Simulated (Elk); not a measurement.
BaS:

```
CELL_PARAMETERS angstrom
0.00000 3.19375 3.19375
3.19375 0.00000 3.19375
3.19375 3.19375 0.00000
ATOMIC_POSITIONS crystal
Ba 0.00000 0.00000 0.00000
S 0.50000 0.50000 0.50000
```

Base run:

| Quantity | Value |
| --- | --- |
| Program | Elk 11.2.3 (patched build) |
| Functional | PBE |
| Potentials or basis | APW+lo |
| rgkmax | 8 |
| k mesh | 7 × 7 × 7 |
| Occupations | fermi-dirac, width 0.05 eV |
| Spin | no spin polarisation |

Its results: band gap on the k mesh 2.27 eV, indirect (least direct gap 2.38 eV).

Problem. The run is repeated on the same cell with these changes: functional from PBE to PBEsol. What comes out?

Solution. Band gap on the k mesh 2.14 eV, indirect (least direct gap 2.26 eV).

Caveats: spin-orbit coupling is left out, which moves the levels of the heavy elements.

A k mesh can miss the band edges.

Wall times with 2 atoms in the input: PBEsol band structure, 15 s; PBE band structure, 16 s. They ran on 2 threads of Arm Neoverse V1. The times give a sense of scale, and aren't a controlled comparison. The hosts were shared, so the times are rough.
